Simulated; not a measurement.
**Cr3Fe under changes of volume**

One of the cells (11.569 Å³/atom); the others are scaled copies at fixed shape and fractional positions:

```
Fe Cr
1.0
    -1.69307    1.69307    4.03606
     1.69307   -1.69307    4.03606
     1.69307    1.69307   -4.03606
Fe Cr
1 3
Direct
  0.00000 0.00000 0.00000
  0.25000 0.75000 0.50000
  0.75000 0.25000 0.50000
  0.50000 0.50000 0.00000
```

The cell comes from a database or a generator and needn't be the stable form of this composition.

| Quantity | Value |
| --- | --- |
| Program | unnamed code |
| Functional | PBE |
| Potentials or basis | built-in PAW |
| Cutoff | 420 eV (not typed: the program's choice for these potentials) |
| k mesh | 11 × 11 × 11 |
| Occupations | fermi-dirac, width 0.05 eV |
| Spin | collinear spin, ferromagnetic start |
| Starting moments | [3.0, 3.0, 3.0, 3.0] μB |

```tsv
volume (Å³/atom)	energy over the lowest point (meV/atom)	pressure (GPa)	moment (μB per cell)
10.875	33.93	15.9	1.48
11.106	14.95	10.1	1.69
11.338	?	?	?
11.569	0.00	0.3	1.99
11.801	2.52	-3.9	2.09
12.032	10.90	-7.8	2.18
12.263	24.56	-11.2	2.26
```

**Question.** What does the run at 11.338 Å³/atom give?

**Answer.** Energy over the lowest point 3.92 meV/atom; pressure 5.0 GPa; moment 1.85 μB per cell.

Worked out: A Birch-Murnaghan fit of order 3 (a polynomial in V^(-2/3)) to the other rows has its minimum at 11.59 Å³/atom with B0 = V·E''(V) = 222 GPa and B' = 4.1 at fixed shape and positions, which overstates the stiffness. It gives 3.88 meV/atom at 11.338 Å³/atom, against the run's 3.92, and -dE/dV = 5.1 GPa, against 5.0. A parabola through the other rows of the moment, of slope 0.659 μB per Å³/atom there, gives 1.84 μB, against the run's 1.85.

Energies are extrapolated to zero smearing.

Timing: 7 timed runs behind this (PBE single point; inputs of 4 atoms) needed 57 to 75 s of wall time each (median 70 s), on 2 threads of Intel Xeon at 2.5 GHz (Skylake/Cascade Lake). Launch command: `dft run input.yaml --threads 2 --pin off --max-ram 5120MiB --backend cpu --events-out ev --progress --plain --runs-dir out`. The hosts were shared with other jobs. The program was a development build.
